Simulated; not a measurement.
Calculated with an electronic-structure code: YbNi₂P₂, settings compared

Run with:

```bash
dft run input.yaml --threads 1 --pin off --max-ram 2560MiB --backend cpu --events-out ev --progress --plain --runs-dir out
```

input.yaml:

```yaml
crystal:
  lattice:
    - [-1.91749779, 1.91749779, 4.66456235]
    - [1.91749779, -1.91749779, 4.66456235]
    - [1.91749779, 1.91749779, -4.66456235]
  atoms:
    - { symbol: Yb, position: [0.0, 0.0, 0.0] }
    - { symbol: P, position: [0.375, 0.375, 0.0] }
    - { symbol: P, position: [0.625, 0.625, 0.0] }
    - { symbol: Ni, position: [0.75, 0.25, 0.5] }
    - { symbol: Ni, position: [0.25, 0.75, 0.5] }
  symmetry: { tolerance: 0.0003 }
kpoints:
  mp_grid: { grid: [7, 7, 7], shift: [0, 0, 0] }
magnetization:
  spin_polarized: false
scf:
  occupations: { method: fermi_dirac }
hamiltonian:
  pseudopotentials: { kind: paw }
  xc: r2scan
basis:
  ecutwfc: 500
output:
  forces: true
  stress: true
  eigenvalues: true
relax:
  max_steps: 40
  cell: {}
```

Origin of the cell: a database entry, scaled a little.

The smearing width isn't typed, so it takes its default of 0.1 eV.

Output of this run (shortened):

```
SCF iter   1: F=—  HF=-27019.887032 eV  Δρ=3.78e-2  dr2=8.34e-1  dr2_τ=1.30e-1  defer=10
SCF iter   2: F=—  HF=-27022.041159 eV  Δρ=2.79e-1  dr2=5.39e1  dr2_τ=5.83e-2  defer=64  recentre
SCF iter   3: F=—  HF=-27020.054515 eV  Δρ=3.00e-2  dr2=5.42e-1  dr2_τ=7.93e-3  defer=3
SCF iter   4: F=—  HF=-27019.988377 eV  Δρ=1.46e-2  dr2=1.32e-1  dr2_τ=1.02e-3  defer=25
SCF iter   5: F=—  HF=-27019.971122 eV  Δρ=4.98e-3  dr2=2.32e-2  dr2_τ=1.75e-4  defer=25
[… 5 lines left out …]
SCF iter  11: F=—  HF=-27019.971390 eV  Δρ=1.88e-4  dr2=1.58e-5  dr2_τ=3.20e-7  defer=32
SCF iter  12: F=—  HF=-27019.971391 eV  Δρ=6.23e-5  dr2=2.92e-6  dr2_τ=9.76e-9  defer=32
SCF iter  13: F=—  HF=-27019.971391 eV  Δρ=5.62e-5  dr2=2.20e-6  dr2_τ=4.77e-9  defer=32
SCF iter  14: F=—  HF=-27019.971391 eV  Δρ=1.77e-5  dr2=1.56e-7  dr2_τ=4.89e-10  defer=32
SCF iter  15: F=-27019.971391 eV  HF=-27019.971391 eV  Δρ=4.22e-6  dr2=1.15e-8  dr2_τ=5.92e-11
relax step   1: F+E_penalty+E_count = -27019.971391 eV  Δ(F+E_penalty+E_count) = +0.000e0 eV  max|allowed force component| = 3.896e-1 eV/Å  Δτ_max = 0.0000 Å  P = +0.668 GPa  Ω = 68.603 Å³  ( […]
relax step   2: F+E_penalty+E_count = -27019.976858 eV  Δ(F+E_penalty+E_count) = -5.467e-3 eV  max|allowed force component| = 2.486e-1 eV/Å  Δτ_max = 0.0087 Å  P = +0.348 GPa  Ω = 68.631 Å³ […]
relax step   3: F+E_penalty+E_count = -27019.980468 eV  Δ(F+E_penalty+E_count) = -3.610e-3 eV  max|allowed force component| = 2.914e-2 eV/Å  Δτ_max = 0.0155 Å  P = +0.241 GPa  Ω = 68.491 Å³ […]
relax step   4: F+E_penalty+E_count = -27019.980549 eV  Δ(F+E_penalty+E_count) = -8.101e-5 eV  max|allowed force component| = 8.182e-4 eV/Å  Δτ_max = 0.0017 Å  P = -0.112 GPa  Ω = 68.672 Å³ […]
relax step   5: F+E_penalty+E_count = -27019.980600 eV  Δ(F+E_penalty+E_count) = -5.125e-5 eV  max|allowed force component| = 3.400e-4 eV/Å  Δτ_max = 0.0000 Å  P = +0.001 GPa  Ω = 68.620 Å³ […]
relax step   6: F+E_penalty+E_count = -27019.980612 eV  Δ(F+E_penalty+E_count) = -1.222e-5 eV  max|allowed force component| = 3.537e-4 eV/Å  Δτ_max = 0.0000 Å  P = +0.001 GPa  Ω = 68.620 Å³  stress off target by 2.61e-3 GPa […]
SCF 6 converged in 8 iterations: F = -27019.980612 eV  dr2 = 1.61e-11
basis re-selected at this cell: Δ(F+E_penalty+E_count) = -1.222e-5 eV, ΔP = -0.000 GPa vs the last step (what re-selecting the basis moved, of the pressure what is left beyond the Pulay corre […]
SCF converged after 8 iterations
Free energy (F): -27019.980612 eV
Harris-Foulkes:  -27019.980612 eV  (|F-HF|=1.46e-11)
Internal energy: -27019.860910 eV  (E = F + TS)
E sigma→0 (E₀):  -27019.920761 eV
Entropy (-TS):   -0.119702 eV (-23.940 meV/atom)
Fermi energy:    16.529308 eV
--- Per-component energies (eV) ---
  E_band       = -470.076849
  E_kinetic    = 1083.087094
  E_local      = -13994.800672  (includes V_loc(G=0)·N_el)
  E_nonlocal   = 1882.304266
  E_hartree    = 6072.782432
  E_xc         = -444.702574
  E_vxc        = -607.459670  (∫ρ·V_xc dr)
  E_paw        = -11802.249855  (= ΣΔE_a)
  E_vpaw       = -1016.961377  (= ΣTr[D̂ρ^β])
  E_aug_tail   = 0.000454  (compensation charges beyond the density's cutoff)
  E_vtau       = 38.188375  (kinetic-family band-sum trace: ∫τ·v_τ [+ j·A + Jᵃ·Aᵃ] dr)
  E_ewald      = -9816.349440
  E_core_change = 0.067385  (= ΣΔE_core)
  E_smearing   = -0.119702  (= −TS)
  Σ components = -27019.980612   (vs F -27019.980612, Δ=0.00e0)
--- Forces (eV/Å), atoms counted from 1 ---
  atom   1  Yb     0.000000     0.000000     0.000000
  atom   2  P      0.000000     0.000000     0.000354
  atom   3  P      0.000000    -0.000000    -0.000354
  atom   4  Ni     0.000000    -0.000000     0.000000
  atom   5  Ni     0.000000    -0.000000     0.000000
  max |Σ_I F_I| component: 3.47e-17 eV/Å
--- Stress (GPa, compression-positive) ---
       -0.000296       0.000000       0.000000
        0.000000      -0.000296      -0.000000
        0.000000       0.000000       0.002609
  P = ⅓ Tr σ = 0.0007 GPa (0.007 kbar)
--- Relaxed structure (5 steps of the walk, 5 accepted, 1 SCFs on fresh bases) ---
  F+E_penalty+E_count = -27019.980612 eV   max|allowed force component| = 3.537e-4 eV/Å   (the final SCF, on the basis selected at the relaxed cell)
  cell:  # Å, volume = 68.6198 Å³
    - [-1.918671, 1.918671, 4.660026]
    - [1.918671, -1.918671, 4.660026]
    - [1.918671, 1.918671, -4.660026]
  atoms:
    - { symbol: Yb, position: [0.0, 0.0, 0.0] }
    - { symbol: P, position: [0.377409, 0.377409, 0.0] }
    - { symbol: P, position: [0.622591, 0.622591, 0.0] }
    - { symbol: Ni, position: [0.750000, 0.250000, 0.500000] }
    - { symbol: Ni, position: [0.250000, 0.750000, 0.500000] }
```

The same input was run again with these changes:

1. `scf.occupations.method` fermi_dirac → tetrahedron_uncorrected; `kpoints.mp_grid.shift` [0, 0, 0] → [0.5, 0.5, 0.5]
2. `scf.convergence.dr2_threshold` default → 1.0e-05
3. `hamiltonian.hubbard` default → { sites: [{ species: Yb, l: f, u_eff: 4.0 }], double_counting: fll }; `scf.n_extra_bands` default → 16; `kpoints.mp_grid.shift` [0, 0, 0] → [0.5, 0.5, 0.5]
4. `basis.xc_grid` default → 2; `scf.mixing.preconditioner` default → resta

| run | end | SCF iterations | volume (Å³/atom) | max force component (eV/Å) | gap on mesh (eV) | moment (μB) | ΔE(σ→0) (meV/atom) |
| --- | --- | --- | --- | --- | --- | --- | --- |
| base | converged | 58 | 13.72 | 0.000 | none | – | 0 |
| 1 | converged | 62 | 13.72 | 0.001 | none | – | 11.91 |
| 2 | converged | 41 | 13.72 | 0.001 | none | – | 0.00 |
| 3 | converged | 46 | 13.87 | 0.001 | none | – | – |
| 4 | converged | 49 | 13.72 | 0.000 | none | – | 0.01 |

Energies are compared only where functional, datasets, charge and starting cell are the same.

Caveats of the base run: f shells without a U or exact exchange are poorly placed; no spin polarisation, so a magnetic state may lie lower; no spin-orbit coupling, though heavy elements are present; the k mesh is coarse if the cell is a metal; the relaxation held the start's symmetry, so the end may be a saddle point.

Run 1: forces and stress under tetrahedra may miss the slope of the energy.
Run 2: the SCF threshold is loose for forces.

The base run took 78 s on 1 thread of Intel(R) Xeon(R) Platinum 8488C (Sapphire Rapids) (shared host), peak memory 0.82 GiB, from the program's own first density.
